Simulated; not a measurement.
# CuS: the band gap up the ladder of functionals, part 2 of 2

Plane waves, PAW; the cell is fixed at the r2SCAN geometry. Earlier steps stand in the parts before.

**3. Single point with r2SCAN**

After the self-consistent run the levels are solved at the k-points that the input lists.

input.yaml reads:

```yaml
crystal:
  lattice:
    - [1.8788669459, -3.2768229396, 0.0]
    - [1.8788669459, 3.2768229396, 0.0]
    - [0.0, 0.0, 16.3163051129]
  atoms:
    - { symbol: Cu, position: [0.6295770594, 0.3704229406, 0.75] }
    - { symbol: Cu, position: [0.3704229406, 0.6295770594, 0.25] }
    - { symbol: Cu, position: [0.6615509727, 0.3384490273, 0.1073592967] }
    - { symbol: Cu, position: [0.3384490273, 0.6615509727, 0.6073592967] }
    - { symbol: Cu, position: [0.3384490273, 0.6615509727, 0.8926407033] }
    - { symbol: Cu, position: [0.6615509727, 0.3384490273, 0.3926407033] }
    - { symbol: S, position: [0.7018860781, 0.2981139219, 0.25] }
    - { symbol: S, position: [0.2981139219, 0.7018860781, 0.75] }
    - { symbol: S, position: [0.9958497498, 0.0041502502, 0.0643953552] }
    - { symbol: S, position: [0.0041502502, 0.9958497498, 0.5643953552] }
    - { symbol: S, position: [0.0041502502, 0.9958497498, 0.9356046448] }
    - { symbol: S, position: [0.9958497498, 0.0041502502, 0.4356046448] }
kpoints:
  mp_grid: { grid: [12, 12, 2] }
  band_path:
    path:
      - [0.0, 0.0, 0.0]
      - [-0.5, 0.5, 0.0]
      - [-0.3321913493, 0.6678086507, 0.0]
      - [0.3321913493, 0.3321913493, 0.0]
      - [0.0, 0.0, 0.5]
      - [0.3321913493, 0.3321913493, 0.5]
      - [-0.3321913493, 0.6678086507, 0.5]
      - [-0.5, 0.5, 0.5]
      - [0.0, 0.5, 0.0]
      - [0.0, 0.0, 0.2]
      - [0.2325339445, 0.2325339445, 0.0]
    npoints: 1
hamiltonian:
  xc: r2scan
scf:
  occupations: { method: fermi_dirac, width: 0.02 }
  n_extra_bands: 7
output:
  forces: true
  stress: true
  eigenvalues: true
```

The run is started by

```
$ dft run input.yaml --threads 4 --pin off --max-ram 7372MiB --backend cpu --events-out ev --progress --plain --runs-dir out
```

Log:

```text
Warning: RAYON_NUM_THREADS=4 ignored (pool sized by the plan → 4); use --threads N
scf.n_extra_bands = 7 over 75 filled bands (N_el = 150.0): the run solves 82 bands
Engine: dft, aarch64-unknown-linux-gnu
Pseudopotentials: kind: paw
Pseudopotential: Cu, paw, valence charge 19, recommended cutoff 500 eV (meta_gga), Cu.paw
Pseudopotential: S, paw, valence charge 6, recommended cutoff 500 eV (meta_gga), S.paw
Functional definition: r2SCAN
  parameter k0 = 0.174
  parameter k1 = 0.065
  parameter a1 = 4.9479
  exchange = r2scan_x(k0 = k0, k1 = k1, a1 = a1)
  correlation = r2scan_c
Crystal: 12 atoms, lattice volume = 200.910 Å³
Basis set: ecut = 500 eV, 5059 PW (Γ), exchange–correlation on 120×120×480 points (64 copies of the dense FFT grid, shifted against one another)
Bands: 82, of which v1, the nominal top of the filled ones, is band 75 counted from 1 (74 counted from 0)
Symmetry: 8 space group operations
Space group: Cmcm (ITA 63), of the structure as read, at distance tolerance 5.9e-5 Å
k-points: 86 of 288
Non-local potential: Cu, projectors of the file, l = 0: 3, l = 1: 2, l = 2: 3, l = 3: 1
Non-local potential: S, projectors of the file, l = 0: 2, l = 1: 2, l = 2: 2
PAW form: soft (Blöchl's): semilocal exchange-correlation on the pseudo side does not see the compensation charge
PAW frozen core: Cu, regenerated for the run's functional (the file was generated under x = pbe(κ = 0.804, μ = 0.2195149727645171), c = pbe(β = 0.06672455060314922))
PAW frozen core: S, regenerated for the run's functional (the file was generated under x = pbe(κ = 0.804, μ = 0.2195149727645171), c = pbe(β = 0.06672455060314922))
PAW one-centre angular grid: Cu, 590 points (default); XC on 160 Gauss nodes
PAW one-centre angular grid: S, 302 points (default); XC on 160 Gauss nodes
Initial density: superposition of atomic densities (neutral atoms: chi_scale 0, normalization atom), corrected by the library's trained network
Initial wavefunctions: pseudopotential atomic-orbital guess
Functional: x = r2scan, c = r2scan; τ floored in thin density (d = 2e-4 eV/Å³)
SCF iter   1: F=—  HF=-45225.913443 eV  |F-HF|=—  |Δ(HF+E_count)|=         —  Δρ=3.09e-2  dr2=1.53e0  dr2_τ=4.60e-2  ethr=1.77e-3  ⟨swp⟩=6.0  Hψ=28703  notcnv=0
preconditioner: auto → LDOS  [metal: Δε(μ)=0.005 eV  Ē_g=7.740 eV  σ=0.020 eV  W_gap=0.06  n_scr=66 (ndim 8)  ℏωp=26.5 eV  f_vac=0.040  D(μ)=3.43/eV (n_scr^D=8)  β→1.0]
SCF iter   2: F=—  HF=-45226.007653 eV  |F-HF|=—  |Δ(HF+E_count)|=   9.42e-2  Δρ=2.91e-2  dr2=9.42e-1  dr2_τ=9.97e-3  ethr=1.02e-3  ⟨swp⟩=3.1  Hψ=15014  notcnv=0  defer=170
SCF iter   3: F=—  HF=-45225.746155 eV  |F-HF|=—  |Δ(HF+E_count)|=   2.61e-1  Δρ=3.34e-3  dr2=2.07e-2  dr2_τ=1.42e-3  ethr=6.28e-4  ⟨swp⟩=2.0  Hψ=11682  notcnv=0  defer=166
SCF iter   4: F=—  HF=-45225.744202 eV  |F-HF|=—  |Δ(HF+E_count)|=   1.95e-3  Δρ=1.41e-3  dr2=4.75e-3  dr2_τ=1.24e-4  ethr=1.38e-5  ⟨swp⟩=2.0  Hψ=11369  notcnv=0  defer=166
SCF iter   5: F=—  HF=-45225.743719 eV  |F-HF|=—  |Δ(HF+E_count)|=   4.83e-4  Δρ=6.83e-4  dr2=9.90e-4  dr2_τ=1.92e-5  ethr=3.17e-6  ⟨swp⟩=2.0  Hψ=11419  notcnv=0  defer=166
SCF iter   6: F=—  HF=-45225.743638 eV  |F-HF|=—  |Δ(HF+E_count)|=   8.06e-5  Δρ=1.35e-4  dr2=4.66e-5  dr2_τ=2.38e-6  ethr=6.60e-7  ⟨swp⟩=2.0  Hψ=10330  notcnv=0  defer=166
SCF iter   7: F=—  HF=-45225.743691 eV  |F-HF|=—  |Δ(HF+E_count)|=   5.27e-5  Δρ=4.92e-5  dr2=3.11e-6  dr2_τ=9.95e-8  ethr=3.11e-8  ⟨swp⟩=2.0  Hψ=10895  notcnv=0  defer=166
SCF iter   8: F=—  HF=-45225.743691 eV  |F-HF|=—  |Δ(HF+E_count)|=   2.83e-7  Δρ=1.40e-5  dr2=3.06e-7  dr2_τ=7.46e-9  ethr=2.07e-9  ⟨swp⟩=2.0  Hψ=11513  notcnv=0  defer=166
SCF iter   9: F=-45225.743691 eV  HF=-45225.743691 eV  |F-HF|=3.48e-9  |Δ(HF+E_count)|=   5.88e-9  Δρ=2.21e-6  dr2=5.82e-9  dr2_τ=4.99e-10  ethr=6.67e-11  ⟨swp⟩=9.1  Hψ=29101  notcnv=0
SCF 1 converged in 9 iterations: F = -45225.743691 eV  dr2 = 5.82e-9
NSCF: frozen V_eff on 11 k-points
SCF converged after 9 iterations
Free energy (F): -45225.743691 eV
Harris-Foulkes:  -45225.743691 eV  (|F-HF|=3.48e-9)
Internal energy: -45225.738591 eV  (E = F + TS)
E sigma→0 (E₀):  -45225.741141 eV
Entropy (-TS):   -0.005100 eV (-0.425 meV/atom)
Fermi energy:    9.279950 eV
--- Per-component energies (eV) ---
  E_band       = -3043.786329
  E_kinetic    = 2439.310287
  E_local      = -33589.031050  (includes V_loc(G=0)·N_el)
  E_nonlocal   = 2572.551842
  E_hartree    = 14891.389547
  E_xc         = -1048.075585
  E_vxc        = -1307.078338  (∫ρ·V_xc dr)
  E_paw        = -13749.873833  (= ΣΔE_a)
  E_vpaw       = -3021.513445  (= ΣTr[D̂ρ^β])
  E_aug_tail   = 0.000894  (compensation charges beyond the density's cutoff)
  E_vtau       = 79.201499  (kinetic-family band-sum trace: ∫τ·v_τ [+ j·A + Jᵃ·Aᵃ] dr)
  E_ewald      = -16739.545445
  E_core_change = -2.465248  (= ΣΔE_core)
  E_smearing   = -0.005100  (= −TS)
  E_closure    = -0.000000  (closes the sum)
  Σ components = -45225.743691   (vs F -45225.743691, Δ=0.00e0)
--- Forces (eV/Å), atoms counted from 1 ---
  atom   1  Cu     0.00000000    -0.00175733     0.00000000
  atom   2  Cu     0.00000000     0.00175733     0.00000000
  atom   3  Cu     0.00000000    -0.00331031    -0.00242242
  atom   4  Cu     0.00000000     0.00331031    -0.00242242
  atom   5  Cu     0.00000000     0.00331031     0.00242242
  atom   6  Cu     0.00000000    -0.00331031     0.00242242
  atom   7  S      0.00000000    -0.00210395     0.00000000
  atom   8  S      0.00000000     0.00210395     0.00000000
  atom   9  S      0.00000000     0.00373602     0.00226494
  atom  10  S      0.00000000    -0.00373602     0.00226494
  atom  11  S      0.00000000    -0.00373602    -0.00226494
  atom  12  S      0.00000000     0.00373602    -0.00226494
  max |Σ_I F_I| component: 4.34e-19 eV/Å
--- Stress (GPa, compression-positive) ---
       -0.003326       0.000000       0.000000
        0.000000      -0.026279       0.000000
        0.000000       0.000000      -0.020634
  P = ⅓ Tr σ = -0.0167 GPa (-0.167 kbar)
--- Band table (eV; the first three rows and the last of 86) ---
  k-point 0: bands = ["-106.7977", "-106.7977", "-106.7501", "-106.7501", "-106.7501", "-106.7501", "-62.7157", "-62.7157", "-62.6920", "-62.6920", "-62.6106", "-62.6106", "-62.6106", "-62.6106", "-62.6059", "-62.6059", "-62.6059", "-62.6059", "-62.5564", "-62.5563", "-62.5563", "-62.5562", "-62.5015", "-62.5015", "-7.3483", "-7.3237", "-5.5370", "-5.4024", "-3.8991", "-3.7146", "1.9815", "2.4801", "3.8505", "4.1395", "4.1556", "4.1609", "4.2016", "4.2544", "4.2793", "4.2934", "4.3076", "4.3378", "5.1740", "5.1940", "5.1958", "5.1990", "6.5850", "6.6136", "6.7351", "6.7522", "6.7662", "6.8143", "6.8158", "6.8185", "6.8439", "6.8650", "6.8807", "6.8930", "6.9102", "6.9908", "6.9928", "7.1178", "7.5266", "8.3905", "8.5077", "8.5373", "8.5643", "8.5646", "9.6528", "9.7407", "9.9222", "10.0161", "10.0408", "10.0549", "10.3090", "10.3153", "10.3588", "11.7149", "11.7361", "11.9152", "12.6161", "13.2864"]
  k-point 1: bands = ["-106.7977", "-106.7977", "-106.7501", "-106.7501", "-106.7501", "-106.7501", "-62.7157", "-62.7157", "-62.6920", "-62.6920", "-62.6106", "-62.6106", "-62.6106", "-62.6106", "-62.6059", "-62.6059", "-62.6059", "-62.6059", "-62.5563", "-62.5563", "-62.5563", "-62.5563", "-62.5015", "-62.5015", "-7.3362", "-7.3362", "-5.4725", "-5.4725", "-3.8045", "-3.8045", "2.2005", "2.2005", "4.1100", "4.1100", "4.1632", "4.1632", "4.1762", "4.1762", "4.2859", "4.2859", "4.2867", "4.2867", "5.1849", "5.1849", "5.1965", "5.1965", "6.5974", "6.5974", "6.7467", "6.7467", "6.7844", "6.7844", "6.8346", "6.8346", "6.8659", "6.8659", "6.8820", "6.8820", "6.9557", "6.9557", "6.9940", "6.9940", "7.9313", "7.9313", "8.5351", "8.5351", "8.5507", "8.5507", "9.7540", "9.7540", "9.8290", "9.8290", "10.2168", "10.2168", "10.2348", "10.2348", "11.0645", "11.0645", "11.7368", "11.7368", "13.0661", "13.0661"]
  k-point 2: bands = ["-106.7977", "-106.7977", "-106.7501", "-106.7501", "-106.7501", "-106.7501", "-62.7157", "-62.7157", "-62.6920", "-62.6920", "-62.6106", "-62.6106", "-62.6106", "-62.6106", "-62.6059", "-62.6059", "-62.6059", "-62.6059", "-62.5564", "-62.5563", "-62.5563", "-62.5562", "-62.5015", "-62.5015", "-7.3152", "-7.2919", "-5.4909", "-5.3620", "-3.8573", "-3.6803", "2.0202", "2.5013", "3.8396", "4.0828", "4.0988", "4.1181", "4.1343", "4.2058", "4.2395", "4.2750", "4.2915", "4.3906", "5.1430", "5.1469", "5.2163", "5.2238", "6.5705", "6.5993", "6.7178", "6.7250", "6.7481", "6.7920", "6.7959", "6.8214", "6.8654", "6.8834", "6.8882", "6.8960", "6.9423", "6.9780", "7.0086", "7.2332", "7.4754", "8.1736", "8.3545", "8.4452", "8.4972", "8.5538", "9.3445", "9.5056", "9.6108", "9.7686", "9.8039", "9.9312", "9.9880", "10.2050", "10.5164", "11.9162", "12.0880", "12.1098", "12.9589", "13.6063"]
  k-point 85: bands = ["-106.7977", "-106.7977", "-106.7501", "-106.7501", "-106.7501", "-106.7501", "-62.7163", "-62.7163", "-62.6921", "-62.6921", "-62.6111", "-62.6111", "-62.6111", "-62.6111", "-62.6060", "-62.6060", "-62.6060", "-62.6060", "-62.5562", "-62.5562", "-62.5562", "-62.5562", "-62.5015", "-62.5015", "-6.8144", "-6.8144", "-4.7218", "-4.7218", "-3.2073", "-3.2073", "2.3503", "2.3503", "2.5779", "2.5779", "3.4423", "3.4423", "3.8596", "3.8596", "4.2659", "4.2659", "4.7943", "4.7943", "4.8723", "4.8723", "5.6426", "5.6426", "6.4490", "6.4490", "6.5361", "6.5361", "6.5981", "6.5981", "6.6040", "6.6040", "6.8119", "6.8119", "6.8500", "6.8500", "6.9095", "6.9095", "6.9539", "6.9539", "6.9673", "6.9673", "7.3023", "7.3023", "7.4618", "7.4618", "7.7858", "7.7858", "8.0686", "8.0686", "8.5825", "8.5825", "8.8295", "8.8295", "11.3078", "11.3078", "12.8632", "12.8632", "13.4265", "13.4265"]
```

It took 56 s on 4 threads of Arm Neoverse V1, shared host; peak memory 1.9 GiB.

Levels at the named points, in eV from the top of band v (v: the last filled band by count, c: the next):

| point | v−1 | v | c | c+1 |
| --- | --- | --- | --- | --- |
| Γ | -0.25 | 0.00 | 0.01 | 0.05 |
| Y | -1.74 | -1.39 | -1.34 | 0.71 |
| C_0 | -2.07 | -1.74 | -1.66 | 1.26 |
| Σ_0 | -2.07 | -1.74 | -1.66 | 1.26 |
| Z | -0.09 | -0.07 | -0.07 | 0.76 |
| A_0 | -2.23 | -1.60 | -1.60 | 1.40 |

With r2SCAN the last filled band overlaps the next by 1.78 eV, so there is no gap.

**4. The ladder**

This closing draws on all 2 parts.

| level | gap (eV) | kind | from PBE (eV) |
| --- | --- | --- | --- |
| PBE | -1.71 | overlap | 0 |
| r2SCAN | -1.78 | overlap | -0.07 |

What this shows: No level opens a gap.
